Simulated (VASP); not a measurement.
# BaO (P6_3/mmc) in VASP: settings compared

One crystal, BaO, is run at these levels: HSE(alpha, omega); tasks: single point.

Everything below comes from runs of VASP 6.6.1. Logs are shortened: lines on timing, memory, paths and dates and some standing lists are left out, and cuts for length are marked.

**1. The crystal as given**

Symmetry: P6_3/mmc, No. 194, hexagonal system. The conventional cell has a = 3.819 Å, b = 3.819 Å, c = 6.654 Å, α = 90.00°, β = 90.00°, γ = 120.00°. Ba (site symmetry -6m2) is surrounded by 6 O at 2.76 Å. Around O (site symmetry -3m) lie 6 Ba at 2.76 Å.

The cell comes from a database or a generator and needn't be the stable form of this composition.

**2. Single point, HSE(alpha, omega)**

POSCAR reads:

```
BaO
1.0
    3.8186334614      0.0000000000      0.0000000000
   -1.9093167307      3.3070335853      0.0000000000
    0.0000000000      0.0000000000      6.6541991900
Ba O
2 2
Direct
    0.6666666667      0.3333333333      0.7500000000
    0.3333333333      0.6666666667      0.2500000000
    0.0000000000      0.0000000000      0.0000000000
    0.0000000000      0.0000000000      0.5000000000
```

INCAR.step1 reads:

```
ALGO     = Normal         # electronic algorithm
EDIFF    = 1E-5           # SCF threshold, eV
ENCUT    = 520            # plane-wave cutoff, eV
GGA      = PE             # functional
ISIF     = 2              # what is computed and relaxed
ISMEAR   = -1             # smearing method
LASPH    = T              # aspherical terms in the spheres
LCHARG   = F              # write CHGCAR
LREAL    = F              # projectors in reciprocal space
LWAVE    = T              # write WAVECAR
NELM     = 100            # most SCF steps
PREC     = Accurate       # precision mode
SIGMA    = 0.05           # smearing width, eV
```

INCAR.step2 reads:

```
AEXX     = 0.25           # exact-exchange fraction
ALGO     = Normal         # electronic algorithm
EDIFF    = 1E-6           # SCF threshold, eV
ENCUT    = 520            # plane-wave cutoff, eV
GGA      = PE             # functional
HFSCREEN = 0.3            # screening, 1/A
ISIF     = 2              # what is computed and relaxed
ISMEAR   = -1             # smearing method
ISTART   = 1            
LASPH    = T              # aspherical terms in the spheres
LCHARG   = F              # write CHGCAR
LHFCALC  = T              # exact exchange
LREAL    = F              # projectors in reciprocal space
LWAVE    = F              # write WAVECAR
NELM     = 100            # most SCF steps
PREC     = Accurate       # precision mode
PRECFOCK = Fast         
SIGMA    = 0.05           # smearing width, eV
```

KPOINTS reads:

```
k-points
0
Gamma
  4 4 2
```

Potentials or basis: VASP PAW PBE potentials, release 64 (Ba_sv, O).

Run with:

```
$ cat potpaw_PBE.64/Ba_sv/POTCAR potpaw_PBE.64/O/POTCAR > POTCAR
$ cp INCAR.step1 INCAR
$ mpirun -np 1 vasp_std > vasp.out
$ cp INCAR.step2 INCAR
$ mpirun -np 1 vasp_std > vasp.out
```

OUTCAR:

```text
AEXX = 0.25
   EDIFF = 1E-6
   ENCUT = 520
   GGA = PE
   HFSCREEN = 0.3
   ISIF = 2
   ISMEAR = -1
   ISTART = 1
   LASPH = T
   LHFCALC = T
   LREAL = F
   NELM = 100
   PREC = Accurate
   PRECFOCK = Fast

 ion  position               nearest neighbor table
   1  0.667  0.333  0.750-   3 2.76   4 2.76   3 2.76   4 2.76   3 2.76   4 2.76   2 3.99   2 3.99
                             2 3.99   2 3.99   2 3.99   2 3.99
   2  0.333  0.667  0.250-   3 2.76   4 2.76   3 2.76   4 2.76   3 2.76   4 2.76   1 3.99   1 3.99
                             1 3.99   1 3.99   1 3.99   1 3.99
   3  0.000  0.000  0.000-   1 2.76   2 2.76   2 2.76   1 2.76   1 2.76   2 2.76
   4  0.000  0.000  0.500-   1 2.76   2 2.76   2 2.76   1 2.76   1 2.76   2 2.76

  LATTYP: Found a hexagonal cell.
 ALAT       =     3.8186334614
 C/A-ratio  =     1.7425603314

  Lattice vectors:

 A1 = (   3.8186334614,   0.0000000000,   0.0000000000)
 A2 = (  -1.9093167307,   3.3070335853,   0.0000000000)
 A3 = (   0.0000000000,   0.0000000000,   6.6541991900)

Analysis of symmetry for initial positions (statically):
=====================================================================
 Subroutine PRICEL returns:
 Original cell was already a primitive cell.

 Routine SETGRP: Setting up the symmetry group for a
 hexagonal supercell.

 Subroutine GETGRP returns: Found 24 space group operations
 (whereof 12 operations were pure point group operations)
 out of a pool of 24 trial point group operations.

The static configuration has the point symmetry D_3d.
 The point group associated with its full space group is D_6h.

Analysis of symmetry for dynamics (positions and initial velocities):
=====================================================================
 Subroutine PRICEL returns:
 Original cell was already a primitive cell.

 Routine SETGRP: Setting up the symmetry group for a
 hexagonal supercell.

 Subroutine GETGRP returns: Found 24 space group operations
 (whereof 12 operations were pure point group operations)
 out of a pool of 24 trial point group operations.

The dynamic configuration has the point symmetry D_3d.
 The point group associated with its full space group is D_6h.

 Subroutine INISYM returns: Found 24 space group operations
 (whereof 12 operations are pure point group operations),
 and found     1 'primitive' translations

----------------------------------------------------------------------------------------

                                     Primitive cell

  volume of cell :      84.0316

  direct lattice vectors                    reciprocal lattice vectors
     3.818633461  0.000000000  0.000000000     0.261873786  0.151192901  0.000000000
    -1.909316731  3.307033585  0.000000000     0.000000000  0.302385801  0.000000000
     0.000000000  0.000000000  6.654199190     0.000000000  0.000000000  0.150281044

  length of vectors
     3.818633461  3.818633461  6.654199190     0.302385801  0.302385801  0.150281044

  position of ions in fractional coordinates (direct lattice)
     0.666666667  0.333333333  0.750000000
     0.333333333  0.666666667  0.250000000
     0.000000000  0.000000000  0.000000000
     0.000000000  0.000000000  0.500000000

  ion indices of the primitive-cell ions
   primitive index   ion index
                 1           1
                 2           2
                 3           3
                 4           4

----------------------------------------------------------------------------------------

 KPOINTS: k-points

Automatic generation of k-mesh.
 Grid dimensions read from file:
 generate k-points for:    4    4    2

 Generating k-lattice:

  Cartesian coordinates                     Fractional coordinates (reciprocal lattice)
     0.065468446  0.037798225  0.000000000     0.250000000  0.000000000  0.000000000
     0.000000000  0.075596450  0.000000000     0.000000000  0.250000000  0.000000000
     0.000000000  0.000000000  0.075140522     0.000000000  0.000000000  0.500000000

  Length of vectors
     0.075596450  0.075596450  0.075140522

  Shift w.r.t. Gamma in fractional coordinates (k-lattice)
     0.000000000  0.000000000  0.000000000

 Subroutine IBZKPT returns following result:
 ===========================================

 Found      8 irreducible k-points:

 Following reciprocal coordinates:
            Coordinates               Weight
  0.000000  0.000000  0.000000      1.000000
  0.250000  0.000000  0.000000      6.000000
  0.500000  0.000000  0.000000      3.000000
  0.250000  0.250000  0.000000      6.000000
  0.000000  0.000000  0.500000      1.000000
  0.250000  0.000000  0.500000      6.000000
  0.500000  0.000000  0.500000      3.000000
  0.250000  0.250000  0.500000      6.000000
   k-points           NKPTS =      8   k-points in BZ     NKDIM =     32   number of bands    NBANDS=     20
   number of dos      NEDOS =    301   number of ions     NIONS =      4
   total plane-waves  NPLWV =  39200
   dimension x,y,z NGX =    28 NGY =   28 NGZ =   50
   dimension x,y,z NGXF=    56 NGYF=   56 NGZF=  100
   ions per type =               2   2
   NGX,Y,Z   is equivalent  to a cutoff of  12.19, 12.19, 12.49 a.u.
   NGXF,Y,Z  is equivalent  to a cutoff of  24.38, 24.38, 24.98 a.u.
 SYSTEM =  unknown system
   PREC   = accura    normal or accurate (medium, high low for compatibility)
   ISTART =      1    job   : 0-new  1-cont  2-samecut
   ICHARG =      0    charge: 1-file 2-atom 10-const
   ISPIN  =      1    spin polarized calculation?
   LNONCOLLINEAR =      F non collinear calculations
   LSORBIT =      F    spin-orbit coupling
   LASPH  =      T    aspherical Exc in radial PAW
   ENCUT  =  520.0 eV  38.22 Ry    6.18 a.u.   7.10  7.10 12.37*2*pi/ulx,y,z
   NELM   =    100;   NELMIN=  2; NELMDL=  0     # of ELM steps
   EDIFF  = 0.1E-05   stopping-criterion for ELM
   LREAL  =      F    real-space projection
   EDIFFG = 0.1E-04   stopping-criterion for IOM
   NSW    =      0    number of steps for IOM
   IBRION =     -1    ionic relax: 0-MD 1-quasi-New 2-CG
   NFREE  =      0    steps in history (QN), initial steepest desc. (CG)
   ISIF   =      2    stress and relaxation
   ISYM   =      3    0-nonsym 1-usesym 2-fastsym
   POTIM  = 0.5000    time-step for ionic-motion
   TEBEG  =    0.0;   TEEND  =   0.0 temperature during run
   PSTRESS=    0.0 pullay stress
   NELECT =      32.0000    total number of electrons
   NUPDOWN=      -1.0000    fix difference up-down
   EMIN   =  10.00;   EMAX   =-10.00  energy-range for DOS
   EFERMI =   0.00;   METHOD = LEGACY
   ISMEAR =    -1;   SIGMA  =   0.05  broadening in eV -4-tet -1-fermi 0-gaus
   EFERMI_NEDOS =   21; number of points for ismear=-14 and -15
   IALGO  =     38    algorithm
   IMIX   =      1    mixing-type and parameters
     AMIX     =   0.40;   BMIX     =  1.00
     AMIX_MAG =   1.60;   BMIX_MAG =  1.00
  volume/ion in A,a.u.               =      21.01       141.77
  Fermi-wavevector in a.u.,A,eV,Ry     =   1.186617  2.242382 19.157830  1.408061
  Thomas-Fermi vector in A             =   2.322786
   LORBIT       =      0    0 simple, 1 ext, 2 COOP (PROOUT), +10 PAW based schemes
   GGA     = PE    functional components
   LHFCALC =     T    Hartree Fock is set to
   PRECFOCK=fast      Normal, Fast or Accurate (Low or Medium for compatibility)
   ENCUT4O =  -1.0   cutoff for four orbital integrals eV
   NKREDX  =     1    reduce k-point grid by
   NKREDY  =     1    reduce k-point grid by
   NKREDZ  =     1    reduce k-point grid by
   AEXX    =    0.2500 exact exchange contribution
   HFSCREEN=    0.3000 screening length (either q_TF or 0.3 A-1)
   HFSCREENC=   0.3000 screening length for correlation (either q_TF or 0.3 A-1)
   ENCUTFOCK=  -1.0 apply spherical cutoff to Coloumb kernel
   IVDW    =     0    specifies the selected vdW correction
   LEPSILON=     F    determine dielectric tensor
   LRPA    =     F    only Hartree local field effects (RPA)
 non-spin polarized calculation
  energy-cutoff  :      520.00
  volume of cell :       84.03
 maximum number of plane-waves:      2275
  NGX = 16; NGY = 16; NGZ = 28

 number of electron      32.0000006 magnetization

 Free energy of the ion-electron system (eV)
  ---------------------------------------------------
  ext. energy  EPLUGINS =         0.00000000
  ---------------------------------------------------
  free energy    TOTEN  =       -27.12481292 eV

  energy without entropy =      -27.12481292  energy(sigma->0) =      -27.12481292

 E-fermi :   2.3760     XC(G=0):  -8.1486

 val. band max:        1.2383248244   @ k =   0.0000   0.0000   0.0000
 cond. band min:       4.6609106775   @ k =   0.5000   0.0000   0.0000
 fundamental gap:      3.4225858531
 Fermi energy:         2.3759878496

 k-point     1 :       0.0000    0.0000    0.0000
  band No.  band energies     occupation
      1     -26.2669      2.00000
      2     -26.0212      2.00000
      3     -16.0410      2.00000
      4     -15.3395      2.00000
      5      -9.7478      2.00000
      6      -9.7043      2.00000
[... 12 lines left out ...]
     19       6.4659      0.00000
     20       7.5191      0.00000

 k-point     2 :       0.2500    0.0000    0.0000
  band No.  band energies     occupation
      1     -26.1197      2.00000
      2     -25.9422      2.00000
      3     -15.7893      2.00000
      4     -15.6580      2.00000
      5     -10.5229      2.00000
      6     -10.1073      2.00000
[... 12 lines left out ...]
     19       7.6977      0.00000
     20       8.5302      0.00000

 k-point     3 :       0.5000    0.0000    0.0000
  band No.  band energies     occupation
      1     -25.9423      2.00000
      2     -25.8834      2.00000
      3     -15.9889      2.00000
      4     -15.4986      2.00000
      5     -11.1793      2.00000
      6     -10.5558      2.00000
[... 12 lines left out ...]
     19       7.3346      0.00000
     20       9.5066      0.00000

 k-point     4 :       0.2500    0.2500    0.0000
  band No.  band energies     occupation
      1     -25.9498      2.00000
      2     -25.8763      2.00000
      3     -15.9677      2.00000
      4     -15.5037      2.00000
      5     -10.9724      2.00000
      6     -10.5129      2.00000
[... 12 lines left out ...]
     19       8.1675      0.00000
     20       8.7778      0.00000

 k-point     5 :       0.0000    0.0000    0.5000
  band No.  band energies     occupation
      1     -26.1470      2.00000
      2     -26.1470      2.00000
      3     -15.6871      2.00000
      4     -15.6871      2.00000
      5      -9.7407      2.00000
      6      -9.7407      2.00000
[... 12 lines left out ...]
     19       7.9209      0.00000
     20       7.9209      0.00000

 k-point     6 :       0.2500    0.0000    0.5000
  band No.  band energies     occupation
      1     -26.0323      2.00000
      2     -26.0323      2.00000
      3     -15.7155      2.00000
      4     -15.7155      2.00000
      5     -10.3136      2.00000
      6     -10.3136      2.00000
[... 12 lines left out ...]
     19       7.7109      0.00000
     20       7.7109      0.00000

 k-point     7 :       0.5000    0.0000    0.5000
  band No.  band energies     occupation
      1     -25.9128      2.00000
      2     -25.9128      2.00000
      3     -15.7722      2.00000
      4     -15.7722      2.00000
      5     -10.6939      2.00000
      6     -10.6939      2.00000
[... 12 lines left out ...]
     19       7.8396      0.00000
     20       7.8396      0.00000

 k-point     8 :       0.2500    0.2500    0.5000
  band No.  band energies     occupation
      1     -25.9132      2.00000
      2     -25.9132      2.00000
      3     -15.7536      2.00000
      4     -15.7536      2.00000
      5     -10.7987      2.00000
      6     -10.7987      2.00000
[... 12 lines left out ...]
     19       8.0279      0.00000
     20       8.0279      0.00000

------------------------ aborting loop because EDIFF is reached ----------------------------------------

  FORCE on cell =-STRESS in cart. coord.  units (eV):
  Direction    XX          YY          ZZ          XY          YZ          ZX
  --------------------------------------------------------------------------------------
  -------------------------------------------------------------------------------------
  Total       -0.1270039     -0.1270039     -0.2063526      0.0000000      0.0000000      0.0000000
  in kB       -2.4215048     -2.4215048     -3.9343975      0.0000000      0.0000000      0.0000000
  external PRESSURE =      -2.9258024 kB  Pullay stress =       0.0000000 kB

 VOLUME and BASIS-vectors are now :
 -----------------------------------------------------------------------------
  energy-cutoff  :      520.00
  volume of cell :       84.03
      direct lattice vectors                 reciprocal lattice vectors
     3.818633461  0.000000000  0.000000000     0.261873786  0.151192901  0.000000000
    -1.909316731  3.307033585  0.000000000     0.000000000  0.302385801  0.000000000
     0.000000000  0.000000000  6.654199190     0.000000000  0.000000000  0.150281044

 POSITION                                       TOTAL-FORCE (eV/Angst)
 -----------------------------------------------------------------------------------
      1.90932      1.10234      4.99065         0.000000      0.000000      0.000000
     -0.00000      2.20469      1.66355        -0.000000     -0.000000     -0.000000
      0.00000      0.00000      0.00000        -0.000000      0.000000      0.000000
      0.00000      0.00000      3.32710        -0.000000      0.000000      0.000000
 -----------------------------------------------------------------------------------
    total drift:                                0.000001     -0.000001      0.000000

  FREE ENERGIE OF THE ION-ELECTRON SYSTEM (eV)
  ---------------------------------------------------
  free  energy   TOTEN  =       -27.1248129171 eV

  energy  without entropy=      -27.1248129170  energy(sigma->0) =      -27.12481292
```

Wall time 3.6 min (1 thread of Intel Xeon Platinum 8559C (Emerald Rapids), shared host); peak memory 0.29 GiB.

What came out:

| Property | Result |
| --- | --- |
| Free energy | -27.1248 eV |
| Pressure | -0.3 GPa |
| Band gap on the k mesh | 3.42 eV, indirect (least direct gap 3.50 eV) |

Stress tensor (GPa, compression positive):
```
-0.24  0.00  0.00
 0.00 -0.24  0.00
 0.00  0.00 -0.39
```

Levels at points of the mesh, in eV from the valence-band top:
```
           k point  band 12  band 13  band 14  band 15  band 16  band 17  band 18  band 19  band 20
(0.00, 0.00, 0.00)    -1.05    -1.05    -0.94    -0.94     0.00     4.22     5.01     5.23     6.28
(0.50, 0.00, 0.00)    -1.53    -1.22    -0.74    -0.31    -0.08     3.42     5.95     6.10     8.27
(0.00, 0.00, 0.50)    -1.28    -1.03    -1.03    -1.03    -1.03     5.13     5.13     6.68     6.68
(0.50, 0.00, 0.50)    -1.17    -1.13    -1.13    -0.92    -0.92     4.77     4.77     6.60     6.60
```

Caveat: the k mesh is coarse (spacing up to 0.47 Å⁻¹), so the values aren't converged, least of all with exact exchange; the PAW data sets were made with another functional, which shifts forces and pressure a little; spin-orbit coupling is left out, which moves the levels of the heavy elements. A k mesh can miss the band edges.

**3. Single point, HSE(alpha, omega)**

POSCAR is that of step 2.

INCAR.step1 is that of step 2.

Edit INCAR.step2 of step 2 so:

```diff
@@ -5,3 +5,3 @@
 GGA      = PE             # functional
-HFSCREEN = 0.3            # screening, 1/A
+HFSCREEN = 0.4            # screening, 1/A
 ISIF     = 2              # what is computed and relaxed
```

KPOINTS is that of step 2.

Potentials or basis: VASP PAW PBE potentials, release 64 (Ba_sv, O).

Run with:

```
$ cat potpaw_PBE.64/Ba_sv/POTCAR potpaw_PBE.64/O/POTCAR > POTCAR
$ cp INCAR.step1 INCAR
$ mpirun -np 1 vasp_std > vasp.out
$ cp INCAR.step2 INCAR
$ mpirun -np 1 vasp_std > vasp.out
```

Wall time 3.7 min (1 thread of Intel Xeon Platinum 8559C (Emerald Rapids), shared host); peak memory 0.29 GiB.

Results (log left out):

| Property | Result |
| --- | --- |
| Free energy | -26.6372 eV |
| Pressure | -0.2 GPa |
| Band gap on the k mesh | 3.22 eV, indirect (least direct gap 3.30 eV) |

Stress tensor (GPa, compression positive):
```
-0.15  0.00  0.00
 0.00 -0.15  0.00
 0.00  0.00 -0.31
```

Levels at points of the mesh, in eV from the valence-band top:
| k point | band 13 | band 14 | band 15 | band 16 | band 17 | band 18 | band 19 | band 20 |
| --- | --- | --- | --- | --- | --- | --- | --- | --- |
| (0.00, 0.00, 0.00) | -1.04 | -0.93 | -0.93 | 0.00 | 4.03 | 4.79 | 5.01 | 6.06 |
| (0.50, 0.00, 0.00) | -1.20 | -0.73 | -0.30 | -0.08 | 3.22 | 5.75 | 5.87 | 8.03 |
| (0.00, 0.00, 0.50) | -1.02 | -1.02 | -1.02 | -1.02 | 4.92 | 4.92 | 6.48 | 6.48 |
| (0.50, 0.00, 0.50) | -1.13 | -1.13 | -0.91 | -0.91 | 4.57 | 4.57 | 6.38 | 6.38 |

Caveat: the k mesh is coarse (spacing up to 0.47 Å⁻¹), so the values aren't converged, least of all with exact exchange; the PAW data sets were made with another functional, which shifts forces and pressure a little; spin-orbit coupling is left out, which moves the levels of the heavy elements. A k mesh can miss the band edges.

**4. Single point, HSE(alpha, omega)**

POSCAR is that of step 3.

INCAR.step1 is that of step 3.

Edit INCAR.step2 of step 3 so:

```diff
@@ -5,3 +5,3 @@
 GGA      = PE             # functional
-HFSCREEN = 0.4            # screening, 1/A
+HFSCREEN = 0.6            # screening, 1/A
 ISIF     = 2              # what is computed and relaxed
```

KPOINTS is that of step 3.

Run with:

```
$ cat potpaw_PBE.64/Ba_sv/POTCAR potpaw_PBE.64/O/POTCAR > POTCAR
$ cp INCAR.step1 INCAR
$ mpirun -np 1 vasp_std > vasp.out
$ cp INCAR.step2 INCAR
$ mpirun -np 1 vasp_std > vasp.out
```

Wall time 3.8 min (1 thread of Intel Xeon Platinum 8559C (Emerald Rapids), shared host); peak memory 0.29 GiB.

Results (log left out):

| Property | Result |
| --- | --- |
| Free energy | -25.8243 eV |
| Pressure | 0.0 GPa |
| Band gap on the k mesh | 2.94 eV, indirect (least direct gap 3.02 eV) |

Stress tensor (GPa, compression positive):
```
 0.05  0.00  0.00
 0.00  0.05  0.00
 0.00  0.00 -0.13
```

Levels at points of the mesh, in eV from the valence-band top:
```csv
k point,band 14,band 15,band 16,band 17,band 18,band 19
"(0.00, 0.00, 0.00)",-0.91,-0.91,0.00,3.74,4.49,4.71
"(0.50, 0.00, 0.00)",-0.72,-0.30,-0.08,2.94,5.44,5.56
"(0.00, 0.00, 0.50)",-1.00,-1.00,-1.00,4.62,4.62,6.17
"(0.50, 0.00, 0.50)",-1.12,-0.89,-0.89,4.28,4.28,6.06
```

Caveat: the k mesh is coarse (spacing up to 0.47 Å⁻¹), so the values aren't converged, least of all with exact exchange; the PAW data sets were made with another functional, which shifts forces and pressure a little; spin-orbit coupling is left out, which moves the levels of the heavy elements.

[end of part 1 of 2]
